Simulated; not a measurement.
YPb3:

```xyz
4
Lattice="4.8140 0.0000 0.0000 0.0000 4.8140 0.0000 0.0000 0.0000 4.8140" Properties=species:S:1:pos:R:3 pbc="T T T"
Pb    2.4070    2.4070    0.0000
Pb    2.4070    0.0000    2.4070
Pb    0.0000    2.4070    2.4070
Y     0.0000    0.0000    0.0000
```

```yaml
Program: an electronic-structure code
Task: single point
Functional: PBE
Potentials_or_basis: built-in PAW
Cutoff: "420 eV (not typed: the program's choice for these potentials)"
k_mesh: 6 × 6 × 6
Occupations: fermi-dirac, width 0.05 eV
Spin: no spin polarisation
```

On this cell: pressure 2.9 GPa; largest force zero by symmetry; band gap on the k mesh none (metal or under the smearing width).

The same run follows on a disturbed copy (atoms moved at random, drawn with an rms of 0.05 Å):

```
CELL_PARAMETERS angstrom
4.81400 0.00000 0.00000
0.00000 4.81400 0.00000
0.00000 0.00000 4.81400
ATOMIC_POSITIONS crystal
Pb 0.51418 0.49820 0.00577
Pb 0.49955 0.00022 0.49185
Pb 0.00418 0.49880 0.49960
Y 0.00221 0.99890 0.00408
```

Problem. What changes?

Solution. The energy (extrapolated to zero smearing) moves by +3.7 meV/atom; pressure 3.0 GPa; largest force 0.265 eV/Å; band gap on the k mesh none (metal or under the smearing width).

Forces on the atoms (eV/Å):
```
Pb  -0.197  0.025 -0.176
Pb   0.052 -0.029  0.242
Pb   0.050  0.014  0.111
Y    0.095 -0.010 -0.177
```

Of two timed runs behind this (PBE single point; inputs of 4 atoms), the shorter took 3.6 s of wall time and the longer 13 s, on 2 threads of AMD EPYC 7B13 (Zen 3). Launch command: `dft run input.yaml --threads 2 --pin off --max-ram 5120MiB --backend cpu --events-out ev --progress --plain --runs-dir out`. The hosts were shared, and the program was a development build.
